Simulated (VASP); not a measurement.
# InTe (Pm-3m) in VASP: notebook, part 2 of 2

VASP 6.6.1.

### 3 Electric field gradients, PBE (volume scaled by 1.05, PAW files)

Contents of INCAR:

```
SYSTEM = InTe
PREC = Accurate
ENCUT = 520
EDIFF = 1E-8
ISMEAR = -1
SIGMA = 0.05
LREAL = .FALSE.
LASPH = .TRUE.
NELM = 60
ALGO = Normal
ISIF = 2
LWAVE = .FALSE.
LCHARG = .FALSE.
GGA = PE
LEFG = .TRUE.
NBANDS = 16
```

Contents of KPOINTS:

```
regular mesh
0
G
  10 10 10
  0 0 0
```

Contents of POSCAR:

```
InTe
1.0
    3.6691908481      0.0000000000      0.0000000000
    0.0000000000      3.6691908481      0.0000000000
    0.0000000000      0.0000000000      3.6691908481
In Te
1 1
Direct
    0.0000000000      0.0000000000      0.0000000000
    0.5000000000      0.5000000000      0.5000000000
```

Potentials or basis: VASP PAW PBE potentials, release 64 (In_d, Te).

On the command line:

```sh
$ cat potpaw_PBE.64/In_d/POTCAR potpaw_PBE.64/Te/POTCAR > POTCAR
$ mpirun -np 1 vasp_std > vasp.out
```

OUTCAR:

```text
SYSTEM = InTe
   PREC = Accurate
   ENCUT = 520
   EDIFF = 1E-8
   ISMEAR = -1
   LREAL = .FALSE.
   LASPH = .TRUE.
   NELM = 60
   ISIF = 2
   GGA = PE

 ion  position               nearest neighbor table
   1  0.000  0.000  0.000-   2 3.18   2 3.18   2 3.18   2 3.18   2 3.18   2 3.18   2 3.18   2 3.18

   2  0.500  0.500  0.500-   1 3.18   1 3.18   1 3.18   1 3.18   1 3.18   1 3.18   1 3.18   1 3.18

  LATTYP: Found a simple cubic cell.
 ALAT       =     3.6691908481

  Lattice vectors:

 A1 = (   3.6691908481,   0.0000000000,   0.0000000000)
 A2 = (   0.0000000000,   3.6691908481,   0.0000000000)
 A3 = (   0.0000000000,   0.0000000000,   3.6691908481)

Analysis of symmetry for initial positions (statically):
=====================================================================
 Subroutine PRICEL returns:
 Original cell was already a primitive cell.

 Routine SETGRP: Setting up the symmetry group for a
 simple cubic supercell.

 Subroutine GETGRP returns: Found 48 space group operations
[... 646 lines left out ...]
     3.669190848  0.000000000  0.000000000     0.272539653  0.000000000  0.000000000
     0.000000000  3.669190848  0.000000000     0.000000000  0.272539653  0.000000000
     0.000000000  0.000000000  3.669190848     0.000000000  0.000000000  0.272539653

 POSITION                                       TOTAL-FORCE (eV/Angst)
 -----------------------------------------------------------------------------------
      0.00000      0.00000      0.00000         0.000000      0.000000      0.000000
      1.83460      1.83460      1.83460         0.000000      0.000000      0.000000
 -----------------------------------------------------------------------------------
    total drift:                               -0.000000      0.000000     -0.000000

  FREE ENERGIE OF THE ION-ELECTRON SYSTEM (eV)
  ---------------------------------------------------
  free  energy   TOTEN  =        -5.6357299794 eV

  energy  without entropy=       -5.6249707324  energy(sigma->0) =       -5.63035036

 Electric field gradients (V/A^2)
---------------------------------------------------------------------
 ion       V_xx      V_yy      V_zz      V_xy      V_xz      V_yz
---------------------------------------------------------------------
   1      -0.000    -0.000     0.000     0.000    -0.000    -0.000
   2      -0.000    -0.000     0.000     0.000     0.000    -0.000
---------------------------------------------------------------------

 Electric field gradients after diagonalization (V/A^2)
 (convention: |V_zz| > |V_xx| > |V_yy|)
----------------------------------------------------------------------
 ion       V_xx      V_yy      V_zz     asymmetry (V_yy - V_xx)/ V_zz
----------------------------------------------------------------------
   1      -0.000    -0.000     0.000       0.558
   2      -0.000    -0.000     0.000       0.071
----------------------------------------------------------------------

           NMR quadrupolar parameters

 Cq : quadrupolar parameter    Cq=e*Q*V_zz/h
 eta: asymmetry parameters     (V_yy - V_xx)/ V_zz
 Q  : nuclear electric quadrupole moment in mb (millibarn)
----------------------------------------------------------------------
 ion       Cq(MHz)       eta       Q (mb)
----------------------------------------------------------------------
   1       0.000       0.558       1.000
   2       0.000       0.071       1.000
----------------------------------------------------------------------
```

OSZICAR:

```text
N       E                     dE             d eps       ncg     rms          rms(c)
DAV:   1     0.118109950655E+03    0.11811E+03   -0.84858E+03  1800   0.129E+03
DAV:   2     0.142173581331E+01   -0.11669E+03   -0.11306E+03  1992   0.313E+02
DAV:   3    -0.552310924851E+01   -0.69448E+01   -0.68597E+01  2360   0.720E+01
DAV:   4    -0.570031278890E+01   -0.17720E+00   -0.17711E+00  2312   0.118E+01
DAV:   5    -0.570696600293E+01   -0.66532E-02   -0.66531E-02  2640   0.201E+00    0.663E+00
DAV:   6    -0.564067507707E+01    0.66291E-01   -0.10996E-01  2456   0.585E+00    0.401E+00
DAV:   7    -0.563646944121E+01    0.42056E-02   -0.28044E-02  2632   0.187E+00    0.946E-01
DAV:   8    -0.563570052465E+01    0.76892E-03   -0.40406E-03  2552   0.896E-01    0.141E-01
DAV:   9    -0.563573064764E+01   -0.30123E-04   -0.27475E-04  2520   0.192E-01    0.677E-02
DAV:  10    -0.563573411851E+01   -0.34709E-05   -0.12600E-05  2296   0.279E-02    0.414E-02
DAV:  11    -0.563573007628E+01    0.40422E-05   -0.58934E-06  2448   0.460E-02    0.142E-02
DAV:  12    -0.563573033945E+01   -0.26317E-06   -0.44985E-07  2456   0.928E-03    0.676E-03
DAV:  13    -0.563572971585E+01    0.62360E-06   -0.13281E-07  2400   0.362E-03    0.521E-03
DAV:  14    -0.563572997347E+01   -0.25762E-06   -0.21508E-08  1952   0.105E-03    0.294E-04
DAV:  15    -0.563572997944E+01   -0.59649E-08   -0.17554E-09  1288   0.264E-04
   1 F= -.56357300E+01 E0= -.56303504E+01  d E =-.107592E-01
```

It took 29 s on 1 thread of Intel Xeon Platinum 8375C at 2.90GHz (Ice Lake), shared host; peak memory 0.18 GiB.

Results:

* Free energy: -5.6357 eV
* Pressure: 9.6 GPa
* Band gap on the k mesh: none (metal or under the smearing width)

Electric field gradients, principal values (V/Å²):
| atom | Vxx | Vyy | Vzz |
| --- | --- | --- | --- |
| 1 In | 0.000 | 0.000 | 0.000 |
| 2 Te | 0.000 | 0.000 | 0.000 |
